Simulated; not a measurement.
NiI2:

```
CELL_PARAMETERS angstrom
1.94600 1.12352 6.54467
-1.94600 1.12352 6.54467
0.00000 -2.24705 6.54467
ATOMIC_POSITIONS crystal
I 0.75000 0.75000 0.75000
I 0.25000 0.25000 0.25000
Ni 0.00000 0.00000 0.00000
```

```yaml
Program: an electronic-structure code
Task: relaxation of cell and atoms
Functional: revPBE
Dispersion: D4
Potentials_or_basis: built-in PAW
Cutoff: "420 eV (not typed: the program's choice for these potentials)"
k_mesh: 8 × 8 × 8
Occupations: fermi-dirac, width 0.05 eV
Spin: collinear spin, ferromagnetic start
Starting_moments: "[0.0, 0.0, 1.0] μB"
```

At the start: volume 28.62 Å³/atom.

How do energy, volume and symmetry change on relaxing?

It ends after 6 steps and the volume is 28.08 Å³/atom (-1.9 %); space group R-3m (No. 166, to 0.05 Å); moment 1.98 μB per cell.

The path:
```csv
step,energy change (eV),largest force (eV/Å),volume (Å³)
1,0.0000,0.7382,85.85
2,-0.0240,0.6605,87.17
3,-0.0844,0.0534,85.09
4,-0.0854,0.0105,84.46
5,-0.0855,0.0002,84.25
6,-0.0851,0.0003,84.25
```

Final structure:
```
CELL_PARAMETERS angstrom
1.94709 1.12415 6.41508
-1.94709 1.12415 6.41508
0.00000 -2.24830 6.41508
ATOMIC_POSITIONS crystal
I 0.74565 0.74565 0.74565
I 0.25435 0.25435 0.25435
Ni 0.00000 0.00000 0.00000
```

Caveat: the plane-wave basis is chosen anew once the cell has moved, so the energies of steps on either side of that aren't comparable; the PAW data sets come from PBE, with cores solved anew for the run's functional, which leaves a small shift of forces and pressure.

Run time: the revPBE+D4 cell relaxation behind this (3 atoms in its input) needed 2.9 min (wall time) on 2 threads of Intel Xeon at 2.5 GHz (Skylake/Cascade Lake), with a peak memory of 0.61 GiB. Command: `dft run input.yaml --threads 2 --pin off --max-ram 5632MiB --backend cpu --events-out ev --progress --plain --runs-dir out`. The host was shared, so the time is rough. The program was a development build.
